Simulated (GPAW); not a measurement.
Runs of GPAW 26.7.0 on TiSe. Symmetry: P6_3/mmc, No. 194, hexagonal system. The conventional cell has a = 3.559 Å, b = 3.559 Å, c = 6.220 Å, α = 90.00°, β = 90.00°, γ = 120.00°. Se (site symmetry -6m2) has 6 Ti at 2.58 Å as nearest neighbours. Around Ti (site symmetry -3m) lie 6 Se at 2.58 Å. 

```tsv
level	gap on the mesh (eV)	pressure (GPa)	relaxed volume (Å³/atom)
PBEsol+D3	none	-0.1	(a)
PBEsol	none	0.1	16.50
PBEsol+D3(BJ)+ATM	none	0.0	15.95
PBEsol+D3(BJ)	none	0.0	(b)
PBEsol+D4	none	0.1	16.24
```

Alike in all rows: task relaxation of cell and atoms; potentials or basis PAW data sets generated in the run's folder for this functional, pw; no spin polarisation; cell relaxed; k mesh 6 × 6 × 3; cutoff (eV) 600; smearing fermi-dirac 0.05 eV.

**Question.** Fill in the values left out.

**Answer.** (a) 16.18; (b) 15.83.

Caveats: the real-space grid changes only in steps as the cell moves; pairwise dispersion overbinds metals, which lowers pressure and volume (some runs).

A k mesh can miss the band edges, and the runs leave out spin-orbit coupling on Se.

A gap of «none» marks a metal or a gap under the smearing width.

Runs at the PBE level aren't shown here.

Time and hardware: 5 timed runs behind this (inputs of 4 atoms) took 2.8 to 4.8 min of wall time each (median 3.3 min), on one thread of Arm Neoverse V1. Of these: PBEsol+D3 cell relaxation, 2.8 min; PBEsol+D4 cell relaxation, 4.8 min. The times give a sense of scale, and aren't a controlled comparison. The hosts were shared, so the times are rough.
